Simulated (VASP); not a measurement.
Write the native input for VASP 6.6.1 that does the following.

| Item | Value |
| --- | --- |
| Task | optical spectrum |
| Functional | BLYP |
| Dispersion | D3(BJ) |
| Potentials or basis | VASP PAW PBE potentials, release 64 (Sn_d, As) |
| Cutoff | 520 eV |
| k mesh | 8 × 8 × 8 |
| Occupations | tetrahedron |
| Spin | no spin polarisation |
| Further INCAR settings | ALGO = Normal; EDIFF = 1e-06; NBANDS = 34 |

The structure of SnAs lies in POSCAR:

```
SnAs
1.0
    0.0000000000      2.8405000000      2.8405000000
    2.8405000000      0.0000000000      2.8405000000
    2.8405000000      2.8405000000      0.0000000000
Sn As
1 1
Direct
    0.0000000000      0.0000000000      0.0000000000
    0.5000000000      0.5000000000      0.5000000000
```

The input as run:

INCAR

```
SYSTEM = SnAs
PREC = Accurate ; ENCUT = 520
EDIFF = 1E-6 ; ISMEAR = -5
SIGMA = 0.05 ; LREAL = .False.
LASPH = .True. ; NELM = 100
ALGO = Normal ; ISIF = 2
LWAVE = .False. ; LCHARG = .False.
GGA = B5 ; ALDAX = 1.0
AGGAX = 1.0 ; AGGAC = 1.0
ALDAC = 0.0 ; IVDW = 12
VDW_S6 = 1.0 ; VDW_S8 = 2.6996
VDW_A1 = 0.4298 ; VDW_A2 = 4.2359
LOPTICS = .True. ; NBANDS = 34
NEDOS = 1000 ; CSHIFT = 0.1
```

KPOINTS

```
Automatic mesh
0
Gamma
  8 8 8
  0 0 0
```

Potentials or basis: VASP PAW PBE potentials, release 64 (Sn_d, As).

Command:

```bash
$ cat potpaw_PBE.64/Sn_d/POTCAR potpaw_PBE.64/As/POTCAR > POTCAR
$ mpirun -np 1 vasp_std > vasp.out
```

It gave:

```
Pressure                   : 3.3 GPa
Band gap on the k mesh     : none (metal or under the smearing width)
Dispersion energy per atom : -0.996 eV
```

Caveat: the PAW data sets were made with another functional, which shifts forces and pressure a little; pairwise dispersion overbinds metals, which lowers pressure and volume; tetrahedron occupations give inexact forces and stress in metals.

Run time: 38 s on 1 thread of AMD EPYC 9R45 96-Core Processor (Zen 5), on a shared host, peak memory 0.17 GiB.
